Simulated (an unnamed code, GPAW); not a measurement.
## A script for BP (GLLB-SC)

These are simulated results from GPAW 26.7.0, not measurements. The cell began as a database structure and was relaxed with r2SCAN in plane waves (unnamed code). All runs are without spin polarisation.

It is hexagonal, P6_3mc (No. 186); a = 3.191 Å, c = 5.295 Å in the conventional setting, 11.67 Å³ an atom. B has 4 P at 1.96–1.98 Å; P has 4 B at 1.96–1.98 Å.

GLLB-SC is a model potential. Its fundamental gap is the Kohn-Sham gap plus a derivative discontinuity, which the script evaluates at the band edges among the listed k points. Its total energy isn't variational and serves nothing here.

Input script:

```python
import json
from ase import Atoms
from gpaw import GPAW, PW, FermiDirac

atoms = Atoms(['B', 'B', 'P', 'P'],
              cell=[[3.19081627, 0.0, 0.0], [-1.59540813, 2.76332795, 0.0], [0.0, 0.0, 5.29536573]],
              scaled_positions=[[0.666666667, 0.333333333, 0.500430198], [0.333333333, 0.666666667, 0.000430198], [0.666666667, 0.333333333, 0.874569802], [0.333333333, 0.666666667, 0.374569802]],
              pbc=True)
calc = GPAW(mode=PW(400), xc='GLLBSC', kpts={'size': (6, 6, 4), 'gamma': True},
            occupations=FermiDirac(0.02), maxiter=100, legacy_gpaw=True, txt='gpaw.txt')
atoms.calc = calc
res = {'energy': atoms.get_potential_energy(force_consistent=True)}
res['electrons'] = calc.get_number_of_electrons()
res['k'] = calc.get_ibz_k_points().tolist()
res['levels'] = [calc.get_eigenvalues(kpt=i).tolist() for i in range(len(res['k']))]
points = [[0.0, 0.0, 0.0], [0.5, 0.0, 0.0], [0.333333, 0.333333, 0.0], [0.0, 0.0, 0.5], [0.5, 0.0, 0.5], [0.333333, 0.333333, 0.5]]
bands = calc.fixed_density(kpts=points, symmetry='off', nbands=round(res['electrons']) // 2 + 6, convergence={'bands': -2}, txt='bands.txt')
res['points'] = [bands.get_eigenvalues(kpt=i).tolist() for i in range(len(points))]
homo, lumo = bands.get_homo_lumo()
potential = calc.hamiltonian.xc.response.calculate_discontinuity_potential(homo, lumo)
res['discontinuity'] = bands.hamiltonian.xc.response.calculate_discontinuity(potential)
json.dump(res, open('results.json', 'w'))
print('free energy (eV):', round(res['energy'], 5))
```

Command: `python run.py`.

The log gpaw.txt, trimmed of paths, versions and times, then the last line on the terminal. An iter line gives the energy in eV and the logarithms of the changes of orbitals (plane waves alone) and density (c: converged):

```
___ ___ ___ _ _ _
 |   |   |_  | | | |

 | | | | | . | | | |

 |__ |  _|___|_____|  26.7.0
 |___|_|

Input parameters:
  kpts: {gamma: True,
         size: (6, 6, 4)}
  maxiter: 100
  mode: {ecut: 400.0,
         name: pw}
  occupations: {fixmagmom: False,
                name: fermi-dirac,
                width: 0.02}
  xc: GLLBSC

System changes: positions, numbers, cell, pbc, initial_charges, initial_magmoms

Initialize ...

species:
  B:
    name:    Boron
    Z:       5.0
    valence: 3
    core:    2
    charge:  0.0  # [|e|]
    compensation charges:
      type: gauss
      rc: 0.20  # [Å]
      lmax: 2
    cutoffs:
      filter: 1.14  # [Å]
      core: 1.38  # [Å]
    projectors
    | kind |    occ | energy [eV] | rcut [Å] |

    |------|--------|-------------|----------|

    |   2s |  2.000 |     -10.319 |    0.635 |

    |   2p |  1.000 |      -4.115 |    0.635 |

    |    s |        |      16.892 |    0.635 |

    |    p |        |      23.096 |    0.635 |

    |    d |        |       0.000 |    0.635 |

    Using partial waves for B as LCAO basis

  P:
    name:    Phosphorus
    Z:       15.0
    valence: 5
    core:    10
    charge:  0.0  # [|e|]
    compensation charges:
      type: gauss
      rc: 0.30  # [Å]
      lmax: 2
    cutoffs:
      filter: 1.69  # [Å]
      core: 1.81  # [Å]
    projectors
    | kind |    occ | energy [eV] | rcut [Å] |

    |------|--------|-------------|----------|

    |   3s |  2.000 |     -16.108 |    0.953 |

    |   3p |  3.000 |      -7.835 |    0.953 |

    |    s |        |      11.103 |    0.953 |

    |    p |        |      19.376 |    0.953 |

    |    d |        |       0.000 |    0.953 |

    Using partial waves for P as LCAO basis

Reference energy: -19904.184315  # eV

Spin-paired calculation

Convergence criteria:
 Maximum [total energy] change in last 3 cyles: 0.0005 eV / valence electron
 Maximum integral of absolute [dens]ity change: 0.0001 electrons / valence electron
 Maximum integral of absolute [eigenst]ate change: 4e-08 eV^2 / valence electron
 Maximum number of scf [iter]ations: 100
 (Square brackets indicate name in SCF output, whereas a 'c' in
 the SCF output indicates the quantity has converged.)

Symmetries present (total): 2

  ( 1  0  0)  ( 0 -1  0)
  ( 0  1  0)  (-1  0  0)
  ( 0  0  1)  ( 0  0  1)

144 k-points: 6 x 6 x 4 Monkhorst-Pack grid + [1/12,1/12,1/8]
47 k-points in the irreducible part of the Brillouin zone
       k-points in crystal coordinates                weights
   0:     0.00000000    0.00000000    0.00000000          1/144
   1:     0.00000000    0.00000000    0.25000000          2/144
   2:     0.00000000    0.00000000    0.50000000          1/144
   3:     0.16666667   -0.16666667   -0.25000000          2/144
   4:     0.16666667   -0.16666667    0.00000000          2/144
   5:     0.16666667   -0.16666667    0.25000000          2/144
   6:     0.16666667   -0.16666667    0.50000000          2/144
   7:     0.16666667    0.00000000   -0.25000000          4/144
   8:     0.16666667    0.00000000    0.00000000          4/144
   9:     0.16666667    0.00000000    0.25000000          4/144
          ...
  46:     0.50000000    0.50000000    0.50000000          1/144

Wave functions: Plane wave expansion
  Cutoff energy: 400.000 eV
  Number of coefficients (min, max): 833, 861
  Pulay-stress correction: 0.000000 eV/Ang^3 (de/decut=0.000000)
  Using FFTW library
  ScaLapack parameters: grid=1x1, blocksize=None
  Wavefunction extrapolation:
    Improved wavefunction reuse through dual PAW basis

Occupation numbers: Fermi-Dirac:
  width: 0.0200  # eV

Eigensolver
   Davidson(niter=2)

Densities:
  Coarse grid: 15*15*25 grid
  Fine grid: 30*30*50 grid
  Total Charge: 0.000000

Density mixing:
  Method: separate
  Backend: msr1
  Linear mixing parameter: 0.05
  old densities: 10
  Width of damping distribution: 1.1
  Damping of long wavelength oscillations: 20

Hamiltonian:
  XC and Coulomb potentials evaluated on a 30*30*50 grid
  Using the GLLBSC Exchange-Correlation functional
  External potential:
    NoExternalPotential

XC parameters: GLLBSC functional being used consists of
  -----------------------------------------------------------------------
  | Weight | Module     | Description                                   |

  -----------------------------------------------------------------------
  |  1.000 | SCREENING  | GGA_X_PBE_SOL with 2 nearest neighbor stencil |

  |  1.000 | RESPONSE   | eps=0.0500 eV                                 |

  |  1.000 | XC         | GGA_C_PBE_SOL with 2 nearest neighbor stencil |

  -----------------------------------------------------------------------

Total number of cores used: 1

Number of atoms: 4
Number of atomic orbitals: 16
Number of bands in calculation: 14
Number of valence electrons: 16
Bands to converge: occupied

... initialized

Initializing position-dependent things.

Density initialized from atomic densities
Creating initial wave functions:
  14 bands from LCAO basis set
Positions:
   0 B      1.595408    0.921109    2.649961    ( 0.0000,  0.0000,  0.0000)
   1 B      0.000000    1.842219    0.002278    ( 0.0000,  0.0000,  0.0000)
   2 P      1.595408    0.921109    4.631167    ( 0.0000,  0.0000,  0.0000)
   3 P      0.000000    1.842219    1.983484    ( 0.0000,  0.0000,  0.0000)

Unit cell:
           periodic     x           y           z      points  spacing
  1. axis:    yes    3.190816    0.000000    0.000000    15     0.1842
  2. axis:    yes   -1.595408    2.763328    0.000000    15     0.1842
  3. axis:    yes    0.000000    0.000000    5.295366    25     0.2118

  Lengths:   3.190816   3.190816   5.295366
  Angles:   90.000000  90.000000 120.000000

Effective grid spacing dv^(1/3) = 0.2025

iter:   1   -26.158192
iter:   2   -28.633875   -0.87  -0.78
iter:   3   -28.897599   -2.20  -0.71
iter:   4   -29.913538   -1.99  -0.71
iter:   5   -33.768711   -1.02  -0.67
iter:   6   -27.477322   -0.61  -0.59
iter:   7   -27.467693   -1.02  -1.13
iter:   8   -27.397021   -2.94  -1.25
iter:   9   -27.406029   -4.29  -1.47
iter:  10   -27.317860   -2.26  -1.47
iter:  11   -27.399667   -2.31  -2.41
iter:  12   -27.382591   -2.82  -2.33
iter:  13   -27.385511   -3.22  -2.25
iter:  14   -27.380388c  -5.32  -2.90
iter:  15   -27.380454c  -6.29  -3.14
iter:  16   -27.380533c  -6.03  -3.38
iter:  17   -27.380528c  -7.02  -4.59c
iter:  18   -27.380488c  -8.56c -4.51c

Converged after 18 iterations.

Energy contributions relative to reference atoms: (reference = -19904.184315)

Kinetic:        +47.311972
Potential:      -41.946036
External:        +0.000000
XC:             -32.758623
Entropy (-ST):   -0.000000
Local:           +0.012199
SIC:             +0.000000
--------------------------
Free energy:    -27.380488
Extrapolated:   -27.380488

GLLBSC response reference energy: 8.27348 eV (from HOMO)

Showing only first 2 kpts
 Kpt  Band  Eigenvalues  Occupancy
  0     6      8.27348    2.00000
  0     7      8.27349    2.00000
  0     8     11.16636    0.00000
  0     9     11.16637    0.00000

  1     6      7.80337    2.00000
  1     7      7.80339    2.00000
  1     8     11.62036    0.00000
  1     9     11.62036    0.00000

Fermi level: 8.96472

Gap: 1.163 eV
Transition (v -> c):
  (s=0, k=0, n=7, [0.00, 0.00, 0.00]) -> (s=0, k=30, n=8, [0.33, 0.33, 0.00])
Direct/indirect transitions are different
Direct gap: 2.893 eV
Transition at: (s=0, k=0, n=7, [0.00, 0.00, 0.00])

free energy (eV): -27.38049
```

The gap in the log is over the mesh alone; results.json adds the listed points. GLLB-SC gives a gap of 1.62 eV (1.163 eV Kohn-Sham over the listed points plus 0.454 eV discontinuity). On the same cell, plane-wave PBE (unnamed code, 12×12×6 k points and the special points) gives a gap of 1.04 eV and r2SCAN a gap of 1.19 eV; on shared hosts these took about 6.6 and 15 core-seconds on the 4-atom cell. Semilocal gaps usually lie below measured ones.
